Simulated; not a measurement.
Lattice dynamics at Γ of Nb2O5 (C2/m)

Perturbation theory with PBEsol in a PAW code on the PBEsol cell, ground state and force constants on a 6×6×6 mesh. The values are computed, spin-unpolarised, and not measurements.

It is monoclinic, C2/m (No. 12); conventional cell a = 12.868 Å, b = 3.820 Å, c = 3.958 Å, β = 90.7°, 13.90 Å³ an atom. Around Nb lie 6 O at 1.78–2.19 Å; around O lie 2 Nb at 1.78–2.17 Å; around O lie 2 Nb at 1.90 Å; around O lie 3 Nb at 1.99–2.19 Å.

```xyz
7
Lattice="6.4341 -1.9102 0.0104 6.4341 1.9102 0.0104 -0.0518 0.0000 3.9581" Properties=species:S:1:pos:R:3 pbc="T T T"
Nb   10.9329    0.0000    3.7291
Nb    1.8835    0.0000    0.2498
O    10.9269    0.0000    1.9444
O     1.8895    0.0000    2.0344
O     0.0000    0.0000    0.0000
O     8.8123    0.0000    0.0290
O     4.0041    0.0000    3.9499
```

Optical modes without the longitudinal term:
```json
{"ω (cm⁻¹)": "119", "degeneracy": "1", "IR intensity, summed over the level ((D/Å)²/amu)": "0.00"}
{"ω (cm⁻¹)": "134", "degeneracy": "1", "IR intensity, summed over the level ((D/Å)²/amu)": "0.00"}
{"ω (cm⁻¹)": "143", "degeneracy": "1", "IR intensity, summed over the level ((D/Å)²/amu)": "3.46"}
{"ω (cm⁻¹)": "200", "degeneracy": "1", "IR intensity, summed over the level ((D/Å)²/amu)": "26.81"}
{"ω (cm⁻¹)": "208", "degeneracy": "1", "IR intensity, summed over the level ((D/Å)²/amu)": "0.00"}
{"ω (cm⁻¹)": "214", "degeneracy": "1", "IR intensity, summed over the level ((D/Å)²/amu)": "29.33"}
{"ω (cm⁻¹)": "224", "degeneracy": "1", "IR intensity, summed over the level ((D/Å)²/amu)": "0.00"}
{"ω (cm⁻¹)": "286", "degeneracy": "1", "IR intensity, summed over the level ((D/Å)²/amu)": "0.00"}
{"ω (cm⁻¹)": "294", "degeneracy": "1", "IR intensity, summed over the level ((D/Å)²/amu)": "2.97"}
{"ω (cm⁻¹)": "305", "degeneracy": "1", "IR intensity, summed over the level ((D/Å)²/amu)": "22.89"}
{"ω (cm⁻¹)": "348", "degeneracy": "1", "IR intensity, summed over the level ((D/Å)²/amu)": "0.00"}
{"ω (cm⁻¹)": "365", "degeneracy": "1", "IR intensity, summed over the level ((D/Å)²/amu)": "40.54"}
{"ω (cm⁻¹)": "485", "degeneracy": "1", "IR intensity, summed over the level ((D/Å)²/amu)": "0.00"}
{"ω (cm⁻¹)": "485", "degeneracy": "1", "IR intensity, summed over the level ((D/Å)²/amu)": "77.72"}
{"ω (cm⁻¹)": "632", "degeneracy": "1", "IR intensity, summed over the level ((D/Å)²/amu)": "0.00"}
{"ω (cm⁻¹)": "680", "degeneracy": "1", "IR intensity, summed over the level ((D/Å)²/amu)": "103.01"}
{"ω (cm⁻¹)": "695", "degeneracy": "1", "IR intensity, summed over the level ((D/Å)²/amu)": "0.00"}
{"ω (cm⁻¹)": "812", "degeneracy": "1", "IR intensity, summed over the level ((D/Å)²/amu)": "42.54"}
```

The zone-centre optical frequencies run from 119 to 812 cm⁻¹, none imaginary (the rest of the zone wasn't tested). With the long-range field the highest mode reaches 971 cm⁻¹. Of the real levels 9 are infrared active, the strongest at 680 cm⁻¹.

ε∞: a tensor with principal values 5.09, 5.12, 5.54. With the ions relaxed, ε⁰ is a tensor with principal values 14.4, 30.0, 30.2. Born charges, averaged over directions: Nb +7.07, O -3.02 to -2.59 e.

Wall-clock times: PBE band structure (7 atoms), 9.3 s; PBE relaxation (7 atoms), 29 s; PBEsol relaxation (7 atoms), 39 s; PBEsol phonon run, 5.2 min. They ran on 4 threads of Arm Neoverse V1. Launch command: `dft run input.yaml --threads 4 --pin off --max-ram 6451MiB --backend cpu --events-out ev --progress --plain --runs-dir out`. Each time covers all that its run computed. The hosts were shared with other jobs. The program was a development build.
